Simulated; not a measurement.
# Calculated ⁸¹Br nuclear quadrupole resonance for Cs3CdBr5

Cell: a structure deposited in the COD whose atoms were relaxed with PBE, the cell held.

```cif
data_Cs3CdBr5
_symmetry_space_group_name_H-M 'I4/mcm'
_symmetry_Int_Tables_number 140
_cell_length_a 9.5630
_cell_length_b 9.5630
_cell_length_c 15.8619
_cell_angle_alpha 90.000
_cell_angle_beta 90.000
_cell_angle_gamma 90.000
loop_
_atom_site_label
_atom_site_type_symbol
_atom_site_symmetry_multiplicity
_atom_site_Wyckoff_symbol
_atom_site_fract_x
_atom_site_fract_y
_atom_site_fract_z
Cs1 Cs 4 a 0.0000 0.0000 0.2500
Cs3 Cs 8 h 0.1561 0.6561 0.0000
Cd Cd 4 b 0.5000 0.0000 0.2500
Br9 Br 4 c 0.0000 0.0000 0.0000
Br11 Br 16 l 0.1534 0.6534 0.3494
```

One atom of each set is listed; the run and its k-mesh use a cell of 18 atoms with edges of 10.42, 10.42, 10.42 Å.

The numbers come from a DFT calculation (PBE, plane waves and PAW, scalar-relativistic, 420 eV cutoff, Γ-centred 4×4×4 k-points, Fermi–Dirac smearing 0.02 eV).

⁸¹Br: I = 3/2, Q = 257.9 mb (year-2017 value). Static lattice, zero field.

Sites with a gradient: Br9 (2 atoms; 6 Cs at 3.61–3.97 Å); Br11 (8 atoms; 1 Cd at 2.61 Å).

Question: The simulated spectrum has lines at 1.92, 73.1 MHz. Sort them into the sets that belong together, and say which site each set most likely comes from.

Answer: For I = 3/2 there is one line, ν = (|C_Q|/2)(1 + η²/3)^½. Br9: 1.92 MHz (|C_Q| = 3.84 MHz, η = 0.00). Br11: 73.1 MHz (|C_Q| = 146 MHz, η = 0.00).

The sites follow from the calculation. An axis of threefold or higher order runs through Br9, so V_zz lies along it and η is zero. At Br11 V_zz points along its bond to Cd (within 1°). Like point charges on the first shell alone (each adding as 1/d³) would give the same order.

Without spin–orbit coupling (the program notes it for Cd and Cs) the gradients can shift by some per cent, and by up to a factor of two, as the program warns.

Run time: the run behind this (18 atoms in its input) needed 2.4 min (wall time) on 2 threads of Intel Xeon at 2.5 GHz (Skylake/Cascade Lake), with a peak memory of 1.8 GiB. Launch command: `dft run input.yaml --threads 2 --pin off --max-ram 5120MiB --backend cpu --events-out ev --progress --plain --runs-dir out`. The host was shared, so the time is rough. The program was a development build.
